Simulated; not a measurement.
# WO3 (Pm-3m) in the unnamed code: relaxation of cell and atoms with HSE06

Aim: the relaxation of cell and atoms of WO3 with HSE06.

All numbers are computed with the unnamed code; they aren't measurements. Logs are shortened: lines on timing, memory, paths and dates and some standing lists are left out, and cuts for length are marked.

### Step 1. Starting point

The structure is cubic, space group Pm-3m (No. 221). Conventional cell: a = 3.806 Å, b = 3.806 Å, c = 3.806 Å, α = 90.00°, β = 90.00°, γ = 90.00°. Around W (site symmetry m-3m) lie 6 O at 1.90 Å. O (site symmetry 4/mmm) has 2 W at 1.90 Å as nearest neighbours.

The cell comes from a database or a generator and needn't be the stable form of this composition.

### Step 2. Relaxation of cell and atoms, HSE06

input reads:

```
crystal:
  lattice:
    - [3.80620475, 0.0, 0.0]
    - [0.0, 3.80620475, 0.0]
    - [0.0, 0.0, 3.80620475]
  atoms:
    - { symbol: W, position: [0.0, 0.0, 0.0] }
    - { symbol: O, position: [0.5, 0.0, 0.0] }
    - { symbol: O, position: [0.0, 0.5, 0.0] }
    - { symbol: O, position: [0.0, 0.0, 0.5] }
hamiltonian:
  xc: hse06
  pseudopotentials: { kind: paw }
kpoints:
  mp_grid: { grid: [4, 4, 4] }
scf:
  occupations: { method: fermi_dirac, width: 0.05 }
output:
  forces: true
  stress: true
  eigenvalues: true
  write_density: true
  write_potential: true
  elf: true
  volumetric_format: npy
relax:
  f_tol: 0.01
  max_steps: 40
  cell: { stress_tol: 0.05 }
```

Potentials or basis: unnamed-code PAW.

The program printed:

```text
GPUs: using 1 of 1 available (devices: 1).
Engine: dft, x86_64-unknown-linux-gnu
Pseudopotentials: kind: paw
Pseudopotential: W, paw, valence charge 14, recommended cutoff 420 eV (normal), W.paw
Pseudopotential: O, paw, valence charge 6, recommended cutoff 420 eV (normal), O.paw
Functional definition: HSE06
  parameter a = 0.25
  parameter omega = 0.11/bohr
  exchange = pbe_x - a*pbe_x_sr(omega) + a*exact_x_sr(omega)
  correlation = pbe_c
device memory: the entry about to start is reckoned to put 0.5 GiB on a device that reports 69.0 GiB free (of which the cap on the GPU budget leaves the run 18.0 GiB)
GPU FFT provider: cuFFT
GPU libraries: cuBLAS 13.8.2, cuFFT 12.4.0, cuSOLVER 12.3.4
Crystal: 4 atoms, lattice volume = 55.141 Å³
Basis set: ecut = 420 eV, 1045 PW (Γ), exchange–correlation on 54×54×54 points (8 copies of the dense FFT grid, shifted against one another)
Bands: 20, of which v1, the nominal top of the filled ones, is band 16 counted from 1 (15 counted from 0)
Symmetry: 48 space group operations
Space group: Pm-3m (ITA 221), of the structure as read, at distance tolerance 3.8e-5 Å
k-points: 10 of 64
Non-local potential: W, projectors of the file, l = 0: 3, l = 1: 2, l = 2: 2, l = 3: 1
Non-local potential: O, projectors of the file, l = 0: 2, l = 1: 2, l = 2: 1
PAW form: soft (Blöchl's): semilocal exchange-correlation on the pseudo side does not see the compensation charge
PAW frozen core: W, regenerated for the run's functional, and the local potential with it (the file was generated under x = pbe(κ = 0.804, μ = 0.2195149727645171), c = pbe(β = 0.06672455060314922))
PAW frozen core: O, regenerated for the run's functional, and the local potential with it (the file was generated under x = pbe(κ = 0.804, μ = 0.2195149727645171), c = pbe(β = 0.06672455060314922))
PAW one-centre angular grid: W, 590 points (default); XC on 64 Gauss nodes
PAW one-centre angular grid: O, 110 points (default); XC on 96 Gauss nodes
Initial density: superposition of atomic densities (neutral atoms: chi_scale 0, normalization atom), corrected by the library's trained network
Initial wavefunctions: pseudopotential atomic-orbital guess
GPU buffer pool allocated for 19683 grid points (all kernels)
GPU transforms: local potential and band sums: pruned to the plane-wave sphere, on 25×25×25
Functional: x = pbe(κ = 0.804, μ = 0.2195149727645171), c = pbe(β = 0.06672455060314922), warm-up for x = pbe(κ = 0.804, μ = 0.2195149727645171) + 0.25 (exact − pbe) at short range (hse, ω = 0.20786987370883472 Å⁻¹), c = pbe(β = 0.06672455060314922); HSE06 as pw.x's `hse` composes it (authors' and Libxc's form: `xc: wpbeh`)
SCF iter   1: F=—  HF=-12088.213689 eV  |F-HF|=—  |Δ(HF+E_count)|=         —  Δρ=7.84e-3  dr2=4.09e-2  ethr=1.77e-3  ⟨swp⟩=5.0  Hψ=842  notcnv=0
preconditioner: auto → none  [insulator: Δε(μ)=0.775 eV  Ē_g=11.442 eV  σ=0.050 eV  W_gap=1.00  n_scr=18 (ndim 8)  ℏωp=24.5 eV  f_vac=0.201  D(μ)=0.00/eV (n_scr^D=0)]
SCF iter   2: F=—  HF=-12088.214615 eV  |F-HF|=—  |Δ(HF+E_count)|=   9.26e-4  Δρ=9.16e-3  dr2=4.85e-2  ethr=1.28e-4  ⟨swp⟩=4.1  Hψ=580  notcnv=0  defer=1
iter 3 solved again at ethr=4.90e-7 eV; its pass at ethr=1.28e-4 eV (dr2=1.57e-4 eV) is discarded
SCF iter   3: F=—  HF=-12088.204537 eV  |F-HF|=—  |Δ(HF+E_count)|=   1.01e-2  Δρ=1.13e-3  dr2=2.17e-4  ethr=4.90e-7  ⟨swp⟩=3.9  Hψ=1000  notcnv=0
eigensolver tolerance schedule calibrated: the retry pair's looser diagonalisation under-reported the residual by θ = 0.28 (0.11/decade); ethr = c·dr2/N_el runs at the constant in force after the calibration composes with the one it found (an armed cap, an earlier calibration), c = 7.6e-2
SCF iter   4: F=-12088.204542 eV  HF=-12088.204531 eV  |F-HF|=1.18e-5  |Δ(HF+E_count)|=   6.04e-6  Δρ=3.42e-4  dr2=1.16e-5  ethr=4.90e-7  ⟨swp⟩=3.0  Hψ=388  notcnv=0
SCF 1 stopped early in 4 iterations: F = -12088.204542 eV  dr2 = 1.16e-5
device memory: the entry about to start is reckoned to put 1.1 GiB on a device that reports 66.6 GiB free (of which the cap on the GPU budget leaves the run 18.0 GiB)
GPU FFT provider: cuFFT
GPU libraries: cuBLAS 13.8.2, cuFFT 12.4.0, cuSOLVER 12.3.4
Initial density: handed on by an earlier stage of this run
Initial wavefunctions: those handed on with the density
GPU buffer pool allocated for 19683 grid points (all kernels)
[... 211 lines left out ...]
Frozen-core exchange: fock
iter 1 solved again at ethr=1.00e-12 eV; its pass at ethr=1.00e-1 eV (dr2=4.86e-12 eV) is discarded
SCF iter   1: F=—  HF=-12088.017031 eV  |F-HF|=—  |Δ(HF+E_count)|=         —  Δρ=2.16e-7  dr2=1.36e-11  ethr=1.28e-12 (applied; sched 1.00e-12)  ⟨swp⟩=16.6  Hψ=1321  notcnv=0
preconditioner: auto → none  [insulator: Δε(μ)=1.702 eV  Ē_g=15.647 eV  σ=0.050 eV  W_gap=1.00  n_scr=18 (ndim 8)  ℏωp=24.7 eV  f_vac=0.201  D(μ)=0.00/eV (n_scr^D=0)]
SCF iter   2: F=-12088.017031 eV  HF=-12088.017031 eV  |F-HF|=3.64e-12  |Δ(HF+E_count)|=  1.82e-12  Δρ=8.08e-8  dr2=3.26e-12  ethr=1.00e-12  ⟨swp⟩=2.0  Hψ=360  notcnv=0
SCF 15 converged in 2 iterations: F = -12088.017031 eV  dr2 = 3.26e-12
hybrid outer 1: dexx = +8.527e-13 eV, tail = 4.38e-12 eV
GPU FFT provider: cuFFT
GPU libraries: cuBLAS 13.8.2, cuFFT 12.4.0, cuSOLVER 12.3.4
GPU buffer pool allocated for 19683 grid points (all kernels)
GPU transforms: local potential and band sums: pruned to the plane-wave sphere, on 25×25×25
Exchange kernel: α = 0.2500, screened, ω = 0.2079 Å⁻¹, Wigner–Seitz truncation, v(0) = 1028.8415 eV·Å³, q-mesh 4×4×4, nearest image of the exchange supercell L = 15.13 Å, pair-density grid 20×20×20, without the augmentation charges, whose exchange is taken in its separable form by FFT convolution over the k-point mesh (sized by the pseudopotential files, 25×25×25 at the most), smooth part of the exact exchange by density-matrix convolution in up to 1.43 GiB of GPU memory as planned if the GPU has room (build and FFT work areas not counted)
Frozen-core exchange: fock
SCF iter   1: F=—  HF=-12088.017031 eV  |F-HF|=—  |Δ(HF+E_count)|=         —  Δρ=8.70e-8  dr2=2.69e-12  ethr=1.28e-12 (applied; sched 1.25e-12)  ⟨swp⟩=12.6  Hψ=730  notcnv=0
preconditioner: auto → none  [insulator: Δε(μ)=1.702 eV  Ē_g=13.542 eV  σ=0.050 eV  W_gap=1.00  n_scr=18 (ndim 8)  ℏωp=24.7 eV  f_vac=0.201  D(μ)=0.00/eV (n_scr^D=0)]
SCF iter   2: F=-12088.017031 eV  HF=-12088.017031 eV  |F-HF|=1.82e-12  |Δ(HF+E_count)|=  5.46e-12  Δρ=5.08e-8  dr2=9.84e-13  ethr=1.00e-12  ⟨swp⟩=2.0  Hψ=360  notcnv=0
SCF 16 converged in 2 iterations: F = -12088.017031 eV  dr2 = 9.84e-13
  Residual-converged pass: ⟨swp⟩=2.9  Hψ=388  notcnv=0  max |occ|·‖R‖ = 1.3e-7 eV (tolerance 1.3e-7 eV)  dr2=1.20e-12  dr2_onsite=7.19e-14  max |Δocc| = 3.3e-20
hybrid outer 2: dexx = +3.126e-13 eV, tail = 2.12e-12 eV, Δε = 2.79e-6 eV (about 2.89e-6 eV left of the loop's levels)
relax step   6: F+E_penalty+E_count = -12088.01703100 eV  Δ(F+E_penalty+E_count) = -2.183e-11 eV  max|allowed force component| = 2.585e-26 eV/Å  Δτ_max = 0.0000 Å  P = -0.002 GPa  Ω = 54.121 Å³  stress off target by 2.35e-3 GPa  SCF on the basis re-selected at this cell (its energy is not comparable with the rows above)  (4 SCF iters)
basis re-selected at this cell: Δ(F+E_penalty+E_count) = -2.183e-11 eV, ΔP = -0.001 GPa vs the last step (what re-selecting the basis moved, of the pressure what is left beyond the Pulay correction that the steps carried, after the strain that the cell walked since its last selection, with what the two solves' SCF thresholds leave and, on support functions, any second-order correction that the steps lacked; it is no measure of the basis error at this ecutwfc). This SCF's stress stands 2.35e-3 GPa from its target on what of the cell is left free (relax.cell.stress_tol is 5.00e-2 GPa) and its largest allowed force component is 2.58e-26 eV/Å (relax.f_tol is 1.00e-2 eV/Å): within both
hybrid SCF converged: 2 outer / 4 inner (+0 warm-up), last move |dexx| = 3.13e-13 eV, tail = 2.12e-12 eV
Stability not checked: this state was not tested for a lower state beside it, because the functional holds exact exchange (a hybrid, or Hartree-Fock), whose exchange loop this test does not read (fock_operator; see scf.lower_state_search)
Free energy (F): -12088.017031 eV
Frozen-core exchange: fock
Harris-Foulkes:  -12088.017031 eV  (|F-HF|=1.82e-12)
Internal energy: -12088.017031 eV  (E = F + TS)
E sigma→0 (E₀):  -12088.017031 eV
Entropy (-TS):   -0.000000 eV (-0.000 meV/atom)
Fermi energy:    6.134223 eV
--- Per-component energies (eV) ---
  E_band       = -412.556968
  E_kinetic    = 972.809669
  E_local      = -2693.199765  (includes V_loc(G=0)·N_el)
  E_nonlocal   = 137.450995
  E_hartree    = 991.652682
  E_xc         = -387.400396
  E_vxc        = -410.741342  (∫ρ·V_xc dr)
  E_exx        = -98.102291  (= α·E_x^exact, valence–valence)
  E_paw        = -9034.943552  (= ΣΔE_a)
  E_vpaw       = -205.984783  (= ΣTr[D̂ρ^β])
  E_aug_tail   = 0.007476  (compensation charges beyond the density's cutoff)
  E_ewald      = -1973.289031
  E_core_change = -3.002818  (= ΣΔE_core)
  E_smearing   = -0.000000  (= −TS)
  E_closure    = -0.000000  (closes the sum)
  Σ components = -12088.017031   (vs F -12088.017031, Δ=0.00e0)
--- Forces (eV/Å), atoms counted from 1 ---
  atom   1  W     -0.00000000     0.00000000    -0.00000000
  atom   2  O     -0.00000000    -0.00000000    -0.00000000
  atom   3  O     -0.00000000     0.00000000    -0.00000000
  atom   4  O      0.00000000     0.00000000    -0.00000000
  max |Σ_I F_I| component: 5.17e-26 eV/Å
--- Stress (GPa, compression-positive) ---
       -0.002347       0.000000      -0.000000
        0.000000      -0.002347       0.000000
       -0.000000       0.000000      -0.002347
  P = ⅓ Tr σ = -0.0023 GPa (-0.023 kbar)
--- Band table (eV; the first three rows and the last of 10) ---
  k-point 0: bands = ["-73.1734", "-35.9443", "-35.9443", "-35.9443", "-15.0013", "-14.1744", "-14.1744", "1.8615", "1.8615", "1.8615", "4.0034", "4.0034", "4.0034", "4.1625", "4.1625", "4.1625", "6.9748", "6.9748", "6.9748", "12.3974"]
  k-point 1: bands = ["-73.1731", "-35.9915", "-35.9401", "-35.9401", "-14.7883", "-14.1621", "-13.6059", "-0.2413", "1.7356", "1.7356", "2.7939", "2.7939", "3.0170", "3.8274", "4.1191", "4.1191", "7.0060", "9.1437", "9.1437", "12.4049"]
  k-point 2: bands = ["-73.1729", "-36.0384", "-35.9361", "-35.9361", "-14.6969", "-14.1498", "-12.7269", "-2.4870", "1.4001", "1.4001", "2.3333", "2.3333", "2.5910", "3.6581", "4.1296", "4.1296", "7.0375", "10.8755", "10.8755", "12.4123"]
  k-point 9: bands = ["-73.1719", "-36.0225", "-36.0225", "-36.0225", "-12.6481", "-12.6481", "-12.6481", "-2.6497", "-2.6497", "-1.9428", "-0.6896", "-0.6896", "-0.6896", "5.2732", "5.2732", "5.2732", "12.5237", "12.5237", "12.5237", "15.8426"]
--- Relaxed structure (4 steps of the walk, 4 accepted, 2 SCFs on fresh bases) ---
  F+E_penalty+E_count = -12088.01703100 eV   max|allowed force component| = 2.585e-26 eV/Å   (the final SCF, on the basis selected at the relaxed cell)
  cell:  # Å, volume = 54.1214 Å³
    - [3.7825931594413045, -4.012354050806741e-36, 2.226856498197741e-34]
    - [-4.012354050806741e-36, 3.7825931594413045, -3.209883240645393e-35]
    - [2.5478448222622805e-34, -3.209883240645393e-35, 3.7825931594413045]
  atoms:
    - { symbol: W, position: [2.1083227564595794e-36, 8.69683138282889e-36, 1.3177017246663953e-37] }
    - { symbol: O, position: [0.5, -1.449471897114627e-35, -1.4494718973784815e-36] }
    - { symbol: O, position: [-6.324968279441823e-36, 0.5, 1.713012242066314e-36] }
    - { symbol: O, position: [2.1083227589139912e-36, 1.1859315521537359e-35, 0.5] }
```

Wall time 40 s (1 × NVIDIA H100 80GB HBM3 with 2 threads of AMD EPYC 7R13 (Zen 3), shared host); peak memory 1.7 GiB.

Results:

```yaml
Free_energy: -12088.0170 eV
Relaxed_volume: 13.53 Å³/atom
Relaxed_cell: a = 3.783 Å, b = 3.783 Å, c = 3.783 Å, α = 90.00°, β = 90.00°, γ = 90.00°
Space_group_after_relaxing_to_0.05_Å: Pm-3m (No. 221)
Energy_gained_by_relaxing: 3.9 meV/atom
Ionic_steps: 6
Pressure_after_relaxing: 0.0 GPa
Band_gap_on_the_k_mesh: 1.70 eV, indirect (least direct gap 2.81 eV)
```

The path:
```csv
step,energy change (eV),largest force (eV/Å),volume (Å³)
1,0.0000,0.0000,55.14
2,-0.0185,0.0000,54.00
3,-0.0183,0.0000,54.15
4,-0.0156,0.0000,54.15
5,-0.0157,0.0000,54.12
6,-0.0157,0.0000,54.12
```

Final structure:
```
W O
1.0
     3.78259    0.00000    0.00000
     0.00000    3.78259    0.00000
     0.00000    0.00000    3.78259
W O
1 3
Direct
  0.00000 0.00000 0.00000
  0.50000 0.00000 0.00000
  0.00000 0.50000 0.00000
  0.00000 0.00000 0.50000
```

Caveat: the plane-wave basis is chosen anew once the cell has moved, so the energies of steps on either side of that aren't comparable; the pressure holds a Pulay correction of +0.5 GPa for the finite cutoff; spin-orbit coupling is left out, which moves the levels of the heavy elements; the PAW data sets come from PBE, with cores solved anew for the run's functional, which leaves a small shift of forces and pressure. A k mesh can miss the band edges.
